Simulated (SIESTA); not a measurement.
TiS2:

```
CELL_PARAMETERS angstrom
3.41200 0.00000 0.00000
-1.70600 2.95488 0.00000
0.00000 0.00000 5.69500
ATOMIC_POSITIONS crystal
Ti 0.00000 0.00000 0.00000
S 0.66667 0.33333 0.75000
S 0.33333 0.66667 0.25000
```

Program: SIESTA 5.4.2. Alike in all runs: no spin polarisation; cell as given; smearing fermi-dirac 0.05 eV; grid cutoff 800 Ry; energy shift 0.003 Ry.

Q: Order these runs on this cell by their pressure, lowest first.
A. level BLYP; potentials or basis PseudoDojo 0.4 standard (PBE files), DZP (energy shift 0.003 Ry; two zetas on semicore shells); k mesh 9 × 9 × 5
B. level LDA; potentials or basis PseudoDojo 0.4 standard (LDA files), DZP (energy shift 0.003 Ry; two zetas on semicore shells); k mesh 9 × 9 × 5
C. level PBE; potentials or basis PseudoDojo 0.4 standard (PBE files), DZP (energy shift 0.003 Ry; two zetas on semicore shells); k mesh 7 × 7 × 4; wannier functions 12; bands left out below 0; projections ["Ti:s", "Ti:p", "S:s", "S:p"]; wannier mesh 5 × 5 × 3
D. level AM05; potentials or basis PseudoDojo 0.4 standard (PBEsol files), DZP (energy shift 0.003 Ry; two zetas on semicore shells); k mesh 9 × 9 × 5

A: B (-5.5 GPa), D (-2.5 GPa), C (1.1 GPa), A (6.0 GPa).

Caveats: the basis of atomic orbitals isn't converged, which shifts pressures, moduli and gaps; the potentials were made for another functional, which shifts forces and pressure (some runs); the cell is metallic, so the lowest bands form no isolated group (some runs).

Time and hardware: 4 timed runs behind this (inputs of 3 atoms) took 67 s to 2.2 min of wall time each, on one thread of Arm Neoverse V2 or Intel Xeon at 2.5 GHz (Skylake/Cascade Lake). Of these: AM05 band structure, 2.2 min; LDA band structure, 2.2 min; BLYP band structure, 2.2 min. Launch command of the longest: `siesta TiS2.fdf > TiS2.out 2>&1`. This isn't a like-for-like benchmark. The hosts were shared with other jobs.
